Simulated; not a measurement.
## Point defect: Li interstitial in BN

Level of theory: DFT PBE, scalar-relativistic, plane waves, PAW. Settings: 420 eV cutoff, 3×3×2 k-mesh, shifted by half a step, Gaussian smearing of 0.01 eV, collinear spin in charge 0 alone.

Host crystal, relaxed:

```
B N
1.0
     2.51218    0.00000    0.00000
    -1.25609    2.17561    0.00000
     0.00000    0.00000    8.34316
B N
2 2
Direct
  0.33333 0.66667 0.25000
  0.66667 0.33333 0.75000
  0.33333 0.66667 0.75000
  0.66667 0.33333 0.25000
```

Supercell of 16 atoms, rows in host cell vectors: 2 2 0; 0 -2 0; 0 0 -1. Atoms relax at the host's cell, keeping the symmetry that the supercell leaves at the site. The cell is small, so energies carry finite-size errors of tenths of an eV. The host's Kohn–Sham gap is 4.40 eV. Atoms are taken from and returned to the elements' standard states. Charged cells are corrected for image charges with the computed static dielectric tensor (mean 4.4) and aligned with the host's potential at far atoms (alignment terms reach 0.15 eV). No band-filling term is added, and the Fermi level counts from the host's valence band top.

Starting moments were lost in some runs.

Defect: Li interstitial at (0.000, 0.000, 0.000) of the host cell.

Problem. What is the formation energy of the neutral defect?

Solution. 1.76 eV.

Problem. Does the neutral defect carry a moment, and how do its surroundings relax?

Solution. It changes the cell's moment by 0.78 μB (a fraction, from partly filled bands). The nearest neighbours before are 6 B at 2.54 Å, 6 N at 2.54 Å; after relaxation the atoms near the site are 6 N at 2.38 Å, 6 B at 2.46 Å; the largest move is 0.22 Å.

Problem. Charges +1, 0 were computed. Which is stable where in the gap?

Solution. Among the charges computed the stable one is +1 at the valence band top, changing to 0 at 4.27 eV. In charge 0 the cell has partly filled bands: a level of the defect may be part filled, the carrier may sit in the host's bands, or levels may cross between the k points, so transitions that involve it are doubtful. Other sites of the defect weren't tried. Levels between neighbouring charges: (+1/0) 4.27 eV.

Run times: 6 of the runs behind this took 0.81 to 14 s of wall time each (median 3.6 s), on 1 to 8 threads of Intel Xeon Platinum 8375C (Ice Lake), where recorded. Of these: PBE single point (16 atoms), 0.81 s on 4 threads; PBE relaxation (2 runs, 17 atoms), 5.6 to 14 s each on 4 threads. Launch command of the longest: `dft run input.yaml --threads 4 --pin off --max-ram 8192MiB --backend cpu --events-out ev --progress --plain --runs-dir out`. The times give a sense of scale, and aren't a controlled comparison. Some machines were shared with other jobs. The program was a development build.
